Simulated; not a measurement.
Input and command of a calculation (plane waves; scalar-relativistic PAW potentials unless the input names others):

```yaml
crystal:
  lattice:
    - [-0.0535651815, 2.6782590749, 2.6782590749]
    - [2.6246938934, 0.0, 2.6246938934]
    - [2.6782590749, 2.6782590749, -0.0535651815]
  atoms:
    - { symbol: Zn, position: [0.0, 0.0, 0.0] }
    - { symbol: S, position: [0.75, 0.75, 0.75] }
basis:
  ecutwfc: 30
kpoints:
  mp_grid: { grid: [10, 10, 10] }
hamiltonian:
  xc: pbesol
scf:
  occupations: { method: gaussian, width: 0.05 }
  max_iter: 75
output:
  forces: true
  eigenvalues: true
  stress: true
```

```bash
dft run input.yaml --threads 1 --pin off --max-ram 2560MiB --backend cpu --events-out ev --progress --plain --runs-dir out
```

Abridged log:
```
Basis set: ecut = 30 eV, 15 PW (Γ), exchange–correlation on 16×16×16 points (8 copies of the dense FFT grid, shifted against one another)
Bands: 12, of which v1, the nominal top of the filled ones, is band 9 counted from 1 (8 counted from 0)
Symmetry: 4 space group operations
k-points: 171 of 1000 (time reversal used)
SCF iter   1: F=—  HF=-3920.784821 eV  |F-HF|=—  |Δ(HF+E_count)|=         —  Δρ=1.45e0  dr2=7.61e2  ethr=1.77e-3  ⟨swp⟩=1.0  Hψ=2453  notcnv=0
SCF iter   2: F=—  HF=-3414.661922 eV  |F-HF|=—  |Δ(HF+E_count)|=    5.06e2  Δρ=2.37e-1  dr2=4.42e1  ethr=1.77e-3  ⟨swp⟩=1.0  Hψ=2453  notcnv=0
SCF iter   3: F=—  HF=-3386.384201 eV  |F-HF|=—  |Δ(HF+E_count)|=    2.83e1  Δρ=7.58e-2  dr2=4.79e0  ethr=1.77e-3  ⟨swp⟩=1.0  Hψ=2494  notcnv=0
SCF iter   4: F=—  HF=-3383.201087 eV  |F-HF|=—  |Δ(HF+E_count)|=    3.18e0  Δρ=1.85e-2  dr2=2.64e-1  ethr=1.77e-3  ⟨swp⟩=1.0  Hψ=2471  notcnv=0
SCF iter   5: F=—  HF=-3383.108127 eV  |F-HF|=—  |Δ(HF+E_count)|=   9.30e-2  Δρ=1.57e-3  dr2=1.33e-3  ethr=1.47e-3  ⟨swp⟩=1.5  Hψ=2533  notcnv=0
SCF iter   6: F=—  HF=-3383.107263 eV  |F-HF|=—  |Δ(HF+E_count)|=   8.64e-4  Δρ=1.14e-4  dr2=8.74e-6  ethr=7.41e-6  ⟨swp⟩=1.5  Hψ=2327  notcnv=0
SCF iter   7: F=—  HF=-3383.197773 eV  |F-HF|=—  |Δ(HF+E_count)|=   9.05e-2  Δρ=6.64e-5  dr2=3.32e-6  ethr=4.85e-8  ⟨swp⟩=2.0  Hψ=3372  notcnv=0
SCF iter   8: F=—  HF=-3383.197772 eV  |F-HF|=—  |Δ(HF+E_count)|=   1.30e-6  Δρ=2.39e-5  dr2=4.41e-7  ethr=1.84e-8  ⟨swp⟩=1.1  Hψ=2081  notcnv=0
SCF iter   9: F=-3383.197772 eV  HF=-3383.197772 eV  |F-HF|=1.58e-8  |Δ(HF+E_count)|=   1.59e-7  Δρ=6.06e-6  dr2=2.83e-8  ethr=5.56e-10  ⟨swp⟩=2.7  Hψ=4969  notcnv=0
SCF 1 converged in 9 iterations: F = -3383.197772 eV  dr2 = 2.83e-8
SCF converged after 9 iterations
Free energy (F): -3383.197772 eV
Harris-Foulkes:  -3383.197772 eV  (|F-HF|=1.58e-8)
Internal energy: -3383.196361 eV  (E = F + TS)
E sigma→0 (E₀):  -3383.197066 eV
Entropy (-TS):   -0.001411 eV (-0.706 meV/atom)
Fermi energy:    21.104379 eV
--- Forces (eV/Å), atoms counted from 1 ---
  atom   1  Zn     0.00000000     7.98534593     0.00000000
  atom   2  S      0.00000000    -7.98195024     0.00000000
--- Stress (GPa, compression-positive) ---
    -1112.565127       0.000000      37.052092
        0.000000   -1109.640044       0.000000
       37.052092       0.000000   -1112.565127
  P = ⅓ Tr σ = -1111.5901 GPa (-11115.901 kbar)
```

**Question.** What should be changed?

**Answer.** The fault is a cutoff far too low (basis.ecutwfc: 420 → 30, the first being the value of the sound run). Setting it back cures it. The log, from which this was withheld above, says: «Warning: basis.ecutwfc = 30 eV is below the records' recommended 420 eV, and the density's cutoff is lower with it unless basis.ecutrho_ratio is high enough to keep the records' density cutoff: compare with a run at a higher cutoff» The run converged all the same, with an energy at zero smearing 392.1 eV/atom above the reference's, pressure -1111.59 GPa, largest force 7.985 eV/Å, no gap on the mesh, so convergence alone doesn't show that an input is right. A reference run from the same start on usual settings converged with pressure 0.19 GPa, largest force 0.246 eV/Å, gap on the mesh 1.99 eV.

It took 0.84 s on 1 thread of Arm Neoverse V2, with other jobs on the host, peak memory 0.24 GiB.